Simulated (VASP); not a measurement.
# W: RPA pressure from two volumes

W, Im-3m (no. 229), 1 atom in the cell. PBE, RPA total energies; PAW potentials W_sv_GW (PBE set).

Long-wave limit: left out; k mesh of the exchange step: 8 × 8 × 8; Volumes (share of the given one): 0.97, 1.03.

## Input

INCAR.step1:
```
SYSTEM = W
ISMEAR = 0 ; SIGMA = 0.1
EDIFF = 1E-8 ; PREC = Accurate
LASPH = .True. ; LREAL = .False.
LCHARG = .False. ; ENCUT = 300
GGA = PE ; LWAVE = .True.
ALGO = Normal ; KPAR = 8
```

INCAR.step2, as INCAR.step1 but for:
```
- LWAVE = .True.
- ALGO = Normal
+ ALGO = Eigenval
+ NELM = 1
+ LWAVE = .False.
+ PRECFOCK = Fast
+ LHFCALC = .True.
+ AEXX = 1.0
+ ALDAC = 0.0
+ AGGAC = 0.0
```

INCAR.step3:
```
SYSTEM = W
ISMEAR = 0 ; SIGMA = 0.1
EDIFF = 1E-8 ; PREC = Accurate
LASPH = .True. ; LREAL = .False.
LCHARG = .False. ; ENCUT = 300
GGA = PE ; ALGO = ACFDT
NOMEGA = 16 ; LWAVE = .False.
PRECFOCK = Fast
```

KPOINTS.step1:
```
k-points
0
Gamma
  8 8 8
```

KPOINTS.step3:
```
Automatic mesh
0
Gamma
  8 8 8
  0 0 0
```

POSCAR.step1:
```
W
1.0
   -1.5663606243      1.5663606243      1.5663606243
    1.5663606243     -1.5663606243      1.5663606243
    1.5663606243      1.5663606243     -1.5663606243
W
1
Direct
    0.0000000000      0.0000000000      0.0000000000
```

POSCAR.step4:
```
W
1.0
   -1.5980128011      1.5980128011      1.5980128011
    1.5980128011     -1.5980128011      1.5980128011
    1.5980128011      1.5980128011     -1.5980128011
W
1
Direct
    0.0000000000      0.0000000000      0.0000000000
```

Commands (each step's output is kept before the next begins):
```
cat potpaw_PBE.64/W_sv_GW/POTCAR > POTCAR
cp INCAR.step1 INCAR
cp KPOINTS.step1 KPOINTS
cp POSCAR.step1 POSCAR
mpirun -np 8 vasp_std > vasp.out
cp INCAR.step2 INCAR
mpirun -np 8 vasp_std > vasp.out
rm WAVECAR CHG
cp INCAR.step3 INCAR
cp KPOINTS.step3 KPOINTS
mpirun -np 8 vasp_std > vasp.out
rm WAVECAR CHG
cp INCAR.step1 INCAR
cp KPOINTS.step1 KPOINTS
cp POSCAR.step4 POSCAR
mpirun -np 8 vasp_std > vasp.out
cp INCAR.step2 INCAR
mpirun -np 8 vasp_std > vasp.out
rm WAVECAR CHG
cp INCAR.step3 INCAR
cp KPOINTS.step3 KPOINTS
mpirun -np 8 vasp_std > vasp.out
```

## Result

- RPA pressure (GPa): -1.9
- Volumes (Å³/atom): 15.372, 16.323
- Energy, smaller less larger volume (meV/atom): -11.1
- Pressure with exact exchange and no correlation (GPa): -1.1
- Pressure from correlation alone (GPa): -0.8
- Pressure in PBE (GPa): 5.2

The pressure is the energy difference between the two volumes (0.97 and 1.03 of the given one) over their difference.

VASP 6.6.1 took 280 s on 8 cores (Intel Xeon 6975P-C (Granite Rapids)), a shared host.
